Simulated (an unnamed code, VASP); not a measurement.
# One calculation of ZrB, two programs

```
Zr B
1.0
     0.00000    2.34040    2.34040
     2.34040    0.00000    2.34040
     2.34040    2.34040    0.00000
Zr B
1 1
Direct
  0.00000 0.00000 0.00000
  0.50000 0.50000 0.50000
```

Alike in both runs: task single point; functional LDA; k mesh 10 × 10 × 10; occupations fermi-dirac, width 0.05 eV; no spin polarisation.

|  | VASP | unnamed code |
| --- | --- | --- |
| version | VASP 6.6.1 | unnamed code |
| potentials or method | VASP PAW LDA potentials, release 64 (Zr_sv, B) | unnamed-code PAW |
| plane-wave cutoff (eV) | 520 | 420 |
| valence electrons in the cell | 15 | 15 |

The unnamed code gave:

| Quantity | Value |
| --- | --- |
| gap on the k mesh at the Fermi level (eV) | none |
| pressure (GPa) | 19.9 |

Problem. What did VASP give for the same quantities?

Solution. gap on the k mesh at the Fermi level (eV): none; pressure (GPa): 20.4.

A gap of «none» marks a metal or a gap that the smearing closes.

Caveats: so large a pressure means that the cell lies far from this level's equilibrium, or that cutoff or potentials fall short (VASP); the PAW data sets come from PBE, with cores solved anew for the run's functional, which leaves a small shift of forces and pressure (unnamed code).

Run times:

|  | VASP | unnamed code |
| --- | --- | --- |
| wall time | not given | 0.69 s |
| run on | 1 core | 2 threads |
| processor | Intel Xeon 6975P-C (Granite Rapids) | Arm Neoverse V1 |
| launch command | `mpirun -np 1 vasp_std > vasp.out` | `dft run input.yaml --threads 2 --pin off --max-ram 5632MiB --backend cpu --events-out ev --progress --plain --runs-dir out` |

Each run was timed once on a shared host, so it is rough. A run may also have computed things that aren't shown. The unnamed code was a development build.
